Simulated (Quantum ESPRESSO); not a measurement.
# HfS2 (P-3m1) in Quantum ESPRESSO: further runs

The runs below take HfS2 through single point, equation of state, with LDA.

Program: Quantum ESPRESSO 7.5. These are calculated values, not measurements. Logs are shortened: lines on timing, memory, paths and dates and some standing lists are left out, and cuts for length are marked.

### 1 The structure

It takes space group P-3m1 (No. 164, trigonal). The conventional cell has a = 3.640 Å, b = 3.640 Å, c = 6.056 Å, α = 90.00°, β = 90.00°, γ = 120.00°. Around Hf (site symmetry -3m) lie 6 S at 2.54 Å. Around S (site symmetry 3m) lie 3 Hf at 2.54 Å.

The cell is a database's computed one.

### 2 Single point, LDA, 21.77 Å³/atom

The input, pw.in:

```
&CONTROL
  calculation = 'scf'
  prefix = 'pwscf'
  outdir = './tmp'
  pseudo_dir = './pseudo'
  tprnfor = .true.
  tstress = .true.
  disk_io = 'nowf'
/
&SYSTEM
  ibrav = 0
  nat = 3
  ntyp = 2
  ecutwfc = 45
  ecutrho = 360
  nbnd = 19
  occupations = 'smearing'
  smearing = 'fd'
  degauss = 0.00367493
/
&ELECTRONS
  conv_thr = 6d-10
  electron_maxstep = 120
  mixing_beta = 0.5
/
ATOMIC_SPECIES
Hf   178.4900 hf_lda_v1.uspp.F.UPF
S     32.0600 s_lda_v1.4.uspp.F.UPF
CELL_PARAMETERS angstrom
   3.5653644711    0.0000000000    0.0000000000
  -1.7826822356    3.0876962057    0.0000000000
   0.0000000000    0.0000000000    5.9319448761
ATOMIC_POSITIONS crystal
Hf     0.0000000000    0.0000000000    0.0000000000
S      0.3333333333    0.6666666667    0.2360479500
S      0.6666666667    0.3333333333    0.7639520500
K_POINTS automatic
8 8 5 0 0 0
```

Potentials or basis: GBRV 1.5 LDA.

Launch:

```sh
$ OMP_NUM_THREADS=1 pw.x -in pw.in > pw.out
```

pw.out:

```text
This program is part of the open-source Quantum ESPRESSO suite
     for quantum simulation of materials; please cite
         "P. Giannozzi et al., J. Phys.:Condens. Matter 21 395502 (2009);
         "P. Giannozzi et al., J. Phys.:Condens. Matter 29 465901 (2017);
         "P. Giannozzi et al., J. Chem. Phys. 152 154105 (2020);
     in publications or presentations arising from this work. More details at

     Message from routine setup:
     using ibrav=0 with symmetry is DISCOURAGED, use correct ibrav instead

     G-vector sticks info
     --------------------
     sticks:   dense  smooth     PW     G-vecs:    dense   smooth      PW
     Sum        1135     559    163                50881    17957    2949

     Using Slab Decomposition

     bravais-lattice index     =            0
     lattice parameter (alat)  =       6.7376  a.u.
     unit-cell volume          =     440.6890 (a.u.)^3
     number of atoms/cell      =            3
     number of atomic types    =            2
     number of electrons       =        24.00
     number of Kohn-Sham states=           19
     kinetic-energy cutoff     =      45.0000  Ry
     charge density cutoff     =     360.0000  Ry
     scf convergence threshold =      6.0E-10
     mixing beta               =       0.5000
     number of iterations used =            8  plain     mixing
     Exchange-correlation=  SLA  PZ   NOGX NOGC
                           (   1   1   0   0   0   0   0)

     celldm(1)=   6.737562  celldm(2)=   0.000000  celldm(3)=   0.000000
     celldm(4)=   0.000000  celldm(5)=   0.000000  celldm(6)=   0.000000

     crystal axes: (cart. coord. in units of alat)
               a(1) = (   1.000000   0.000000   0.000000 )
               a(2) = (  -0.500000   0.866025   0.000000 )
               a(3) = (   0.000000   0.000000   1.663770 )

     reciprocal axes: (cart. coord. in units 2 pi/alat)
               b(1) = (  1.000000  0.577350 -0.000000 )
               b(2) = (  0.000000  1.154701  0.000000 )
               b(3) = (  0.000000 -0.000000  0.601045 )

     PseudoPot. # 1 for Hf read from file:
     hf_lda_v1.uspp.F.UPF
     Pseudo is Ultrasoft + core correction, Zval = 12.0
     Generated by new atomic code, or converted to UPF format
     Using radial grid of  921 points,  8 beta functions with:
                l(1) =   0
                l(2) =   0
                l(3) =   0
                l(4) =   1
                l(5) =   1
                l(6) =   2
                l(7) =   2
                l(8) =   3
     Q(r) pseudized with  6 coefficients,  rinner =    1.200   1.200   1.200
                                                       1.200   1.200   1.200
                                                       1.200

     PseudoPot. # 2 for S  read from file:
     s_lda_v1.4.uspp.F.UPF
     Pseudo is Ultrasoft + core correction, Zval =  6.0
     Generated by new atomic code, or converted to UPF format
     Using radial grid of  907 points,  6 beta functions with:
                l(1) =   0
                l(2) =   0
                l(3) =   1
                l(4) =   1
                l(5) =   2
                l(6) =   2
     Q(r) pseudized with  8 coefficients,  rinner =    1.300   1.300   1.300
                                                       1.300   1.300

     atomic species   valence    mass     pseudopotential
     Hf               12.00   178.49000     Hf( 1.00)
     S                 6.00    32.06000     S ( 1.00)

     12 Sym. Ops., with inversion, found

   Cartesian axes

     site n.     atom                  positions (alat units)
         1        Hf     tau(   1) = (   0.0000000   0.0000000   0.0000000  )
         2        S      tau(   2) = (  -0.0000000   0.5773503   0.3927294  )
         3        S      tau(   3) = (   0.5000000   0.2886751   1.2710402  )

     number of k points=    40  Fermi-Dirac smearing, width (Ry)=  0.0037
                       cart. coord. in units 2pi/alat
        k(    1) = (   0.0000000   0.0000000   0.0000000), wk =   0.0062500
        k(    2) = (   0.0000000   0.0000000   0.1202090), wk =   0.0125000
        k(    3) = (   0.0000000   0.0000000   0.2404179), wk =   0.0125000
        k(    4) = (   0.0000000   0.1443376   0.0000000), wk =   0.0375000
        k(    5) = (   0.0000000   0.1443376   0.1202090), wk =   0.0375000
        k(    6) = (   0.0000000   0.1443376   0.2404179), wk =   0.0375000
[... 32 lines left out ...]
        k(   39) = (  -0.1250000   0.5051815  -0.1202090), wk =   0.0750000
        k(   40) = (  -0.1250000   0.5051815  -0.2404179), wk =   0.0750000

     Dense  grid:    50881 G-vectors     FFT dimensions: (  45,  45,  72)

     Smooth grid:    17957 G-vectors     FFT dimensions: (  30,  30,  48)

     Check: negative core charge=   -0.000004

     Initial potential from superposition of free atoms

     starting charge      21.9999, renormalised to      24.0000

     negative rho (up, down):  1.170E-01 0.000E+00
     Starting wfcs are   21 randomized atomic wfcs

     Self-consistent Calculation

     iteration #  1     ecut=    45.00 Ry     beta= 0.50
     Davidson diagonalization with overlap
     ethr =  1.00E-02,  avg # of iterations =  4.5

     negative rho (up, down):  1.121E-01 0.000E+00

     total energy              =    -206.95092304 Ry
     estimated scf accuracy    <       1.00402447 Ry

     iteration #  2     ecut=    45.00 Ry     beta= 0.50
     Davidson diagonalization with overlap
     ethr =  4.18E-03,  avg # of iterations =  2.0

     negative rho (up, down):  1.124E-01 0.000E+00

     total energy              =    -207.06021631 Ry
     estimated scf accuracy    <       0.16833292 Ry
[... 55 lines left out ...]
     iteration #  9     ecut=    45.00 Ry     beta= 0.50
     Davidson diagonalization with overlap
     ethr =  5.38E-09,  avg # of iterations =  1.7

     negative rho (up, down):  1.143E-01 0.000E+00

     total energy              =    -207.11001589 Ry
     estimated scf accuracy    <       0.00000023 Ry

     iteration # 10     ecut=    45.00 Ry     beta= 0.50
     Davidson diagonalization with overlap
     ethr =  9.43E-10,  avg # of iterations =  2.5

     negative rho (up, down):  1.143E-01 0.000E+00

     End of self-consistent calculation

          k = 0.0000 0.0000 0.0000 (  2237 PWs)   bands (ev):

   -54.3728 -23.1241 -22.9932 -22.9932  -5.9951  -4.0840   2.3771   4.3284
     4.3284   7.2194   7.3067   7.3067   9.1984   9.1984   9.9302  12.9395
    13.0815  13.0815  13.1215

          k = 0.0000 0.0000 0.1202 (  2238 PWs)   bands (ev):

   -54.3728 -23.1243 -22.9931 -22.9931  -5.9376  -4.1971   2.6639   4.3379
     4.3379   6.6203   7.2707   7.2707   9.1859   9.1859  10.1261  13.1378
    13.2077  13.2077  13.5570

          k = 0.0000 0.0000 0.2404 (  2220 PWs)   bands (ev):

   -54.3728 -23.1244 -22.9930 -22.9930  -5.8293  -4.3909   3.2826   4.3535
     4.3535   5.6450   7.2134   7.2134   9.1653   9.1653  10.2869  13.4130
    13.4299  13.4299  14.6624
[... 43 lines left out ...]
          k = 0.0000 0.4330 0.1202 (  2254 PWs)   bands (ev):

   -54.3651 -23.2107 -23.0801 -23.0419  -4.7791  -4.1452   2.5523   3.6898
     4.6456   4.6558   6.1443   6.4093   8.4899  11.1612  11.4570  13.3254
    13.5521  14.2123  14.2416

          k = 0.0000 0.4330 0.2404 (  2248 PWs)   bands (ev):

   -54.3651 -23.2106 -23.0801 -23.0419  -4.7527  -4.1731   2.5019   3.5521
     4.6066   4.9397   6.2039   6.5064   8.3918  11.2005  11.3913  13.3819
    13.3940  13.7465  14.1168

          k = 0.0000-0.5774 0.0000 (  2232 PWs)   bands (ev):

   -54.3638 -23.2468 -23.0724 -23.0501  -4.6164  -4.0604   2.1610   4.3161
     4.6717   4.6762   5.3960   6.0340   8.4974  11.4505  11.4623  13.6872
    13.9183  14.1187  15.7761

          k = 0.0000-0.5774 0.1202 (  2250 PWs)   bands (ev):

   -54.3638 -23.2468 -23.0725 -23.0501  -4.6415  -4.0253   2.1278   4.0327
     4.6312   4.7759   5.7564   6.1078   8.4515  11.4459  11.4748  13.1859
    13.9025  14.3116  15.1576

          k = 0.0000-0.5774 0.2404 (  2252 PWs)   bands (ev):

   -54.3638 -23.2468 -23.0725 -23.0501  -4.6772  -3.9732   2.0683   3.8007
     4.5659   4.8192   6.2207   6.2925   8.3213  11.4375  11.5082  12.9352
    13.6165  13.9192  15.1128

          k = 0.1250 0.2165 0.0000 (  2239 PWs)   bands (ev):

   -54.3692 -23.1040 -23.0912 -23.0201  -5.4220  -4.1904   3.0500   3.8806
     4.4875   5.1439   6.0722   7.1480   9.4616   9.8582  10.8583  12.5963
    12.9284  15.0235  15.6543

          k = 0.1250 0.2165 0.1202 (  2244 PWs)   bands (ev):

   -54.3692 -23.1041 -23.0912 -23.0201  -5.3688  -4.2692   3.1567   3.8997
     4.4699   5.1798   6.0593   6.9549   9.5145   9.7703  11.0339  12.6261
    12.7564  15.3073  15.6339

          k = 0.1250 0.2165 0.2404 (  2252 PWs)   bands (ev):
[... 101 lines left out ...]
          k = 0.0000 0.4330-0.1202 (  2254 PWs)   bands (ev):

   -54.3651 -23.2107 -23.0800 -23.0419  -4.6697  -4.2868   2.7072   3.9173
     4.6777   4.7027   5.7125   6.0358   8.5851  11.2013  11.3441  13.5276
    13.8063  14.5386  15.3633

          k = 0.0000 0.4330-0.2404 (  2248 PWs)   bands (ev):

   -54.3651 -23.2106 -23.0801 -23.0419  -4.6838  -4.2620   2.5948   3.6458
     4.6383   5.0093   6.0390   6.1397   8.4727  11.2255  11.3253  13.4551
    13.5213  14.0520  14.6606

          k =-0.1250 0.3608-0.1202 (  2234 PWs)   bands (ev):

   -54.3661 -23.1713 -23.0860 -23.0493  -4.7873  -4.3414   3.3220   3.6370
     4.3075   4.8771   5.4793   6.3096   9.3532  10.2756  11.5317  12.7250
    13.8707  15.1592  16.0272

          k =-0.1250 0.3608-0.2404 (  2241 PWs)   bands (ev):

   -54.3661 -23.1712 -23.0862 -23.0494  -4.7131  -4.4196   3.1486   3.4911
     4.6117   5.0301   5.5086   6.3367   9.2577  10.2828  11.5155  12.7499
    13.3276  15.2784  15.5102

          k =-0.1250 0.5052-0.1202 (  2249 PWs)   bands (ev):

   -54.3638 -23.2265 -23.0737 -23.0700  -4.5280  -4.1608   2.4752   3.8581
     4.6847   4.8495   5.3663   5.7225   9.1315  11.0136  11.4375  13.1000
    13.9582  15.0139  15.3995

          k =-0.1250 0.5052-0.2404 (  2248 PWs)   bands (ev):

   -54.3638 -23.2265 -23.0738 -23.0700  -4.5691  -4.1079   2.4122   3.6511
     4.6266   4.9346   5.5341   6.0667   8.9595  11.0062  11.4557  13.0277
    13.8201  14.5744  15.0382

     the Fermi energy is     7.8217 ev

!    total energy              =    -207.11001596 Ry
     estimated scf accuracy    <          1.7E-10 Ry
     smearing contrib. (-TS)   =      -0.00000021 Ry
     internal energy E=F+TS    =    -207.11001575 Ry

     The total energy is F=E-TS. E is the sum of the following terms:
     one-electron contribution =     -55.84325614 Ry
     hartree contribution      =      36.03088821 Ry
     xc contribution           =     -92.24041943 Ry
     ewald contribution        =     -95.05722840 Ry

     convergence has been achieved in  10 iterations

     negative rho (up, down):  1.143E-01 0.000E+00

     Forces acting on atoms (cartesian axes, Ry/au):

     atom    1 type  1   force =    -0.00000000    0.00000000    0.00000000
     atom    2 type  2   force =     0.00000000   -0.00000000    0.02250707
     atom    3 type  2   force =     0.00000000    0.00000000   -0.02250707

     Total force =     0.031830     Total SCF correction =     0.000006

     Computing stress (Cartesian axis) and pressure

     negative rho (up, down):  1.143E-01 0.000E+00
          total   stress  (Ry/bohr**3)                   (kbar)     P=       21.06
   0.00012947   0.00000000  -0.00000000           19.05        0.00       -0.00
   0.00000000   0.00012947  -0.00000000            0.00       19.05       -0.00
  -0.00000000  -0.00000000   0.00017047           -0.00       -0.00       25.08

=------------------------------------------------------------------------------=
   JOB DONE.
=------------------------------------------------------------------------------=
```

It took 45 s on 1 thread of Arm Neoverse V1, shared host; peak memory 0.4 GiB.

Results:

```
Free energy            : -2817.8753 eV
Pressure               : 2.1 GPa
Largest force          : 0.579 eV/Å
Band gap on the k mesh : 1.01 eV, indirect (least direct gap 1.75 eV)
```

Caveat: spin-orbit coupling is left out, which moves the levels of the heavy elements; an odd mesh through Γ misses points on the zone boundary, where band edges often lie.

### 3 Single point, LDA, 22.23 Å³/atom

Edit pw.in of step 2 so:

```diff
@@ -29,5 +29,5 @@
 CELL_PARAMETERS angstrom
-   3.5653644711    0.0000000000    0.0000000000
-  -1.7826822356    3.0876962057    0.0000000000
-   0.0000000000    0.0000000000    5.9319448761
+   3.5904734989    0.0000000000    0.0000000000
+  -1.7952367494    3.1094412616    0.0000000000
+   0.0000000000    0.0000000000    5.9737205122
 ATOMIC_POSITIONS crystal
```

Potentials or basis: GBRV 1.5 LDA.

Launch:

```sh
$ OMP_NUM_THREADS=1 pw.x -in pw.in > pw.out
```

Wall time 49 s (1 thread of Arm Neoverse V1, shared host); peak memory 0.41 GiB.

The run converged. Its results:

| Property | Result |
| --- | --- |
| Free energy | -2817.8846 eV |
| Pressure | -0.2 GPa |
| Largest force | 0.291 eV/Å |
| Band gap on the k mesh | 1.03 eV, indirect (least direct gap 1.76 eV) |

Caveat: spin-orbit coupling is left out, which moves the levels of the heavy elements; an odd mesh through Γ misses points on the zone boundary, where band edges often lie.

### 4 Single point, LDA, 22.69 Å³/atom

Edit pw.in of step 3 so:

```diff
@@ -29,5 +29,5 @@
 CELL_PARAMETERS angstrom
-   3.5904734989    0.0000000000    0.0000000000
-  -1.7952367494    3.1094412616    0.0000000000
-   0.0000000000    0.0000000000    5.9737205122
+   3.6152361676    0.0000000000    0.0000000000
+  -1.8076180838    3.1308863618    0.0000000000
+   0.0000000000    0.0000000000    6.0149198866
 ATOMIC_POSITIONS crystal
```

Launch:

```sh
$ OMP_NUM_THREADS=1 pw.x -in pw.in > pw.out
```

Run time: 52 s. Hardware: 1 thread of Arm Neoverse V1, shared host; peak memory 0.42 GiB.

Results (log left out):

```
Free energy            : -2817.8750 eV
Pressure               : -2.2 GPa
Largest force          : 0.024 eV/Å
Band gap on the k mesh : 1.06 eV, indirect (least direct gap 1.77 eV)
```

Caveat: spin-orbit coupling is left out, which moves the levels of the heavy elements; an odd mesh through Γ misses points on the zone boundary, where band edges often lie.

### 5 Single point, LDA, 23.16 Å³/atom

Edit pw.in of step 4 so:

```diff
@@ -29,5 +29,5 @@
 CELL_PARAMETERS angstrom
-   3.6152361676    0.0000000000    0.0000000000
-  -1.8076180838    3.1308863618    0.0000000000
-   0.0000000000    0.0000000000    6.0149198866
+   3.6396641800    0.0000000000    0.0000000000
+  -1.8198320900    3.1520416411    0.0000000000
+   0.0000000000    0.0000000000    6.0555624700
 ATOMIC_POSITIONS crystal
```

Launch:

```sh
$ OMP_NUM_THREADS=1 pw.x -in pw.in > pw.out
```

Run time: 67 s. Hardware: 1 thread of Arm Neoverse V1, shared host; peak memory 0.42 GiB.

It converged, with:

```
Free energy            : -2817.8486 eV
Pressure               : -4.1 GPa
Largest force          : 0.221 eV/Å
Band gap on the k mesh : 1.08 eV, indirect (least direct gap 1.78 eV)
```

Caveat: spin-orbit coupling is left out, which moves the levels of the heavy elements; an odd mesh through Γ misses points on the zone boundary, where band edges often lie.

### 6 Single point, LDA, 23.62 Å³/atom

Edit pw.in of step 5 so:

```diff
@@ -29,5 +29,5 @@
 CELL_PARAMETERS angstrom
-   3.6396641800    0.0000000000    0.0000000000
-  -1.8198320900    3.1520416411    0.0000000000
-   0.0000000000    0.0000000000    6.0555624700
+   3.6637686188    0.0000000000    0.0000000000
+  -1.8318843094    3.1729166974    0.0000000000
+   0.0000000000    0.0000000000    6.0956667015
 ATOMIC_POSITIONS crystal
```

Potentials or basis: GBRV 1.5 LDA.

Launch:

```sh
$ OMP_NUM_THREADS=1 pw.x -in pw.in > pw.out
```

It took 62 s on 1 thread of Arm Neoverse V1, shared host; peak memory 0.43 GiB.

It converged, with:

```
Free energy            : -2817.8070 eV
Pressure               : -5.7 GPa
Largest force          : 0.451 eV/Å
Band gap on the k mesh : 1.09 eV, indirect (least direct gap 1.79 eV)
```

Caveat: spin-orbit coupling is left out, which moves the levels of the heavy elements; an odd mesh through Γ misses points on the zone boundary, where band edges often lie.

### 7 Single point, LDA, 24.08 Å³/atom

Edit pw.in of step 6 so:

```diff
@@ -29,5 +29,5 @@
 CELL_PARAMETERS angstrom
-   3.6637686188    0.0000000000    0.0000000000
-  -1.8318843094    3.1729166974    0.0000000000
-   0.0000000000    0.0000000000    6.0956667015
+   3.6875599907    0.0000000000    0.0000000000
+  -1.8437799954    3.1935206299    0.0000000000
+   0.0000000000    0.0000000000    6.1352500619
 ATOMIC_POSITIONS crystal
```

Launch:

```sh
$ OMP_NUM_THREADS=1 pw.x -in pw.in > pw.out
```

Wall time 63 s (1 thread of Arm Neoverse V1, shared host); peak memory 0.44 GiB.

The run converged. Its results:

| Quantity | Value |
| --- | --- |
| Free energy | -2817.7517 eV |
| Pressure | -7.2 GPa |
| Largest force | 0.664 eV/Å |
| Band gap on the k mesh | 1.11 eV, indirect (least direct gap 1.79 eV) |

Caveat: spin-orbit coupling is left out, which moves the levels of the heavy elements; an odd mesh through Γ misses points on the zone boundary, where band edges often lie.

### 8 Single point, LDA, 24.55 Å³/atom

Edit pw.in of step 7 so:

```diff
@@ -29,5 +29,5 @@
 CELL_PARAMETERS angstrom
-   3.6875599907    0.0000000000    0.0000000000
-  -1.8437799954    3.1935206299    0.0000000000
-   0.0000000000    0.0000000000    6.1352500619
+   3.7110482672    0.0000000000    0.0000000000
+  -1.8555241336    3.2138620741    0.0000000000
+   0.0000000000    0.0000000000    6.1743291414
 ATOMIC_POSITIONS crystal
```

Launch:

```sh
$ OMP_NUM_THREADS=1 pw.x -in pw.in > pw.out
```

Wall time 63 s (1 thread of Arm Neoverse V1, shared host); peak memory 0.45 GiB.

Results (log left out):

```
Free energy            : -2817.6841 eV
Pressure               : -8.6 GPa
Largest force          : 0.862 eV/Å
Band gap on the k mesh : 1.12 eV, indirect (least direct gap 1.79 eV)
```

Caveat: spin-orbit coupling is left out, which moves the levels of the heavy elements; an odd mesh through Γ misses points on the zone boundary, where band edges often lie.

### 9 Equation of state, LDA

Potentials or basis: GBRV 1.5 LDA.

This step only gathers the single runs of the series.

What came out:

- Equilibrium volume: 22.22 Å³/atom
- Bulk modulus at fixed shape and positions: 104 GPa
- Pressure derivative of the bulk modulus: 4.1

Energy against volume, from the lowest point:
| volume (Å³/atom) | energy (meV/atom) |
| --- | --- |
| 21.768 | 3.08 |
| 22.231 | 0.00 |
| 22.694 | 3.18 |
| 23.157 | 11.98 |
| 23.620 | 25.85 |
| 24.084 | 44.27 |
| 24.547 | 66.82 |

Caveat: the cell was scaled at fixed shape and fractional positions, which overstates the stiffness of a crystal with free parameters, most of all of layers and chains.
